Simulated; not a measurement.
# NaCrO2: how the settings move a single-point run

How sensitive is a single-point run of NaCrO2 to its settings? A reference run comes first, then one run with altered input.

Computed with an electronic-structure code (reference: DFT, PBE+U, PAW with the program's default frozen-core files, scalar-relativistic, unless a step's input says otherwise).

### 1 The starting structure

Symmetry: R-3m, No. 166, trigonal system. The conventional cell has a = 2.991 Å, b = 2.991 Å, c = 15.762 Å, α = 90.00°, β = 90.00°, γ = 120.00°. Na (site symmetry -3m) is surrounded by 6 O at 2.34 Å. Cr (site symmetry -3m) is surrounded by 6 O at 2.02 Å. O (site symmetry 3m) is surrounded by 3 Cr at 2.02 Å and 3 Na at 2.34 Å.

Coordinates:

```cif
data_structure
_symmetry_space_group_name_H-M 'R-3m:H'
_symmetry_Int_Tables_number 166
_cell_length_a 2.9908
_cell_length_b 2.9908
_cell_length_c 15.7623
_cell_angle_alpha 90.000
_cell_angle_beta 90.000
_cell_angle_gamma 120.000
_cell_volume 122.10
loop_
_atom_site_label
_atom_site_type_symbol
_atom_site_symmetry_multiplicity
_atom_site_Wyckoff_symbol
_atom_site_fract_x
_atom_site_fract_y
_atom_site_fract_z
_atom_site_occupancy
Na1 Na 3 b 0.66667 0.33333 0.83333 1
Cr1 Cr 3 a 0.00000 0.00000 0.00000 1
O1 O 6 c 0.33333 0.66667 0.93386 1
```

### 2 Baseline

The input, input.yaml:

```yaml
crystal:
  lattice:
    - [1.4954021916, 0.8633708578, 5.2541103959]
    - [-1.4954021916, 0.8633708578, 5.2541103959]
    - [0.0, -1.7267417157, 5.2541103959]
  atoms:
    - { symbol: Na, position: [0.5, 0.5, 0.5] }
    - { symbol: Cr, position: [0.0, 0.0, 0.0], spin: 3.0 }
    - { symbol: O, position: [0.26719628, 0.26719628, 0.26719628] }
    - { symbol: O, position: [0.73280372, 0.73280372, 0.73280372] }
magnetization:
  spin_polarized: true
kpoints:
  mp_grid: { grid: [11, 11, 11] }
scf:
  occupations: { method: fermi_dirac, width: 0.05 }
hamiltonian:
  xc: pbe
  pseudopotentials: { kind: paw }
  hubbard: { sites: [{ species: Cr, l: d, u_eff: 1.5 }] }
output:
  forces: true
  stress: true
  eigenvalues: true
  hubbard: { sites: [{ species: Cr, l: d }] }
  populations: true
```

The run is started by

```sh
dft run input.yaml --threads 2 --pin off --max-ram 6144MiB --backend cpu --events-out ev --progress --plain --runs-dir out
```

### 3 Variant: dispersion d3bj

Edit input.yaml of step 2 so:

```diff
@@ -20,2 +20,3 @@
   hubbard: { sites: [{ species: Cr, l: d, u_eff: 1.5 }] }
+  dispersion: d3bj
 output:
@@ -24,3 +25,2 @@
   eigenvalues: true
-  hubbard: { sites: [{ species: Cr, l: d }] }
   populations: true
```

Before running it: what results should come out? Wanted: for each run, ending; energy change; pressure; gap; abs. moment; force.

The runs gave:

```csv
run,ending,energy change,pressure (GPa),gap (eV),abs. moment (μB),force (eV/Å),cycles,time
reference,converged,0,5.4,2.26,3.09,0.05,13,15 s
1: dispersion d3bj,converged,-238.2 meV/atom (offset of the dispersion model),1.5,2.26,3.09,0.05,13,16 s
```

Times don't compare one to one where runs were asked for different outputs or read a saved state (see the inputs); cycles may leave out searches for a lower state.

Residual by cycle in the longest SCF loop of each run; runs are numbered as in the table. The quantity is the density residual dr2, in eV.

```csv
cycle,reference,run 1
1,2.21,2.21
2,0.42,0.42
3,0.194,0.194
4,0.0215,0.0215
5,0.00332,0.00332
6,9.3e-5,9.3e-5
8,0.0161,0.0161
9,2.3e-4,2.3e-4
10,2.6e-5,2.6e-5
11,1.5e-5,1.5e-5
12,4.5e-8,4.5e-8
13,2.3e-8,2.3e-8
```

**Reading.** The energy moves by -238.2 meV/atom, nearly all of it the dispersion term itself (-238.2 meV/atom); that offset belongs to the model and is no gain or loss of stability; the pressure goes from 5.4 to 1.5 GPa.

Time and hardware: of two timed runs behind this (inputs of 4 atoms), the shorter needed 15 s of wall time and the longer 16 s, on 2 threads of Arm Neoverse V1. The hosts were shared, so the times are rough. The program was a development build.
